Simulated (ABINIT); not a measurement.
Runs of ABINIT 10.8.3 (patched build) on NdSb. Symmetry: Fm-3m, No. 225, cubic system. Conventional cell: a = 6.338 Å, b = 6.338 Å, c = 6.338 Å, α = 90.00°, β = 90.00°, γ = 90.00°. Nd (site symmetry m-3m) is surrounded by 6 Sb at 3.17 Å. Sb (site symmetry m-3m) is surrounded by 6 Nd at 3.17 Å. 

```csv
task,level,potentials or basis,cell,k mesh,cutoff (eV),fine-grid cutoff,stop of the response cycle (tolvrs),acoustic sum rule (asr),cutoff smearing ecutsm (Ha),gap on the mesh (eV),pressure (GPa),moment (μB)
single point,LDA,JTH PAW LDA v2.0,cell relaxed,5 × 5 × 5,544,1088.46 eV,-,-,-,none,(b),3.08
phonons,LDA,JTH PAW LDA v2.0,as given,"4 × 4 × 4, with 4 shifts",408,816.342 eV,1e-08,1,-,-,-,(a)
single point,LDA,JTH PAW LDA v2.0,as given,5 × 5 × 5,408,816.342 eV,-,-,-,none,-,3.10
single point,PBEsol,JTH PAW PBE v2.0,as given,5 × 5 × 5,408,816.342 eV,-,-,-,none,-,3.09
phonons,LDA,JTH PAW LDA v2.0,cell relaxed at zero pressure by an earlier run,"4 × 4 × 4, with 4 shifts",544,1088.46 eV,1e-08,1,0.5,-,-0.4,3.06
```

Alike in all rows: spin collinear, ferromagnetic start; smearing fermi-dirac 0.05 eV.

Question: Estimate the missing entries.

Answer: (a) 3.07; (b) 0.1.

Caveats: the magnetic or orbital state may not be the lowest; spin-orbit coupling is left out, which moves the levels of the heavy elements; without U or exact exchange the f levels are misplaced, which can close gaps and shift moments and volumes; the mesh is coarse for a metal's response (some runs); the PAW data sets were made with another functional, which shifts forces and pressure a little (some runs).

A k mesh can miss the band edges, and the runs leave out spin-orbit coupling on Nd, Sb.

A gap of «none» marks a metal or a gap under the smearing width.

Runs at the PBE level aren't shown here.

Wall-clock times: LDA single point (2 runs, 2 atoms), 23 to 55 s each; PBEsol single point (2 atoms), 69 s; LDA phonon run (2 runs), 8.3 to 24 min each. They ran on one thread of various AMD EPYC and Arm Neoverse processors. This isn't a like-for-like benchmark. The hosts were shared with other jobs.
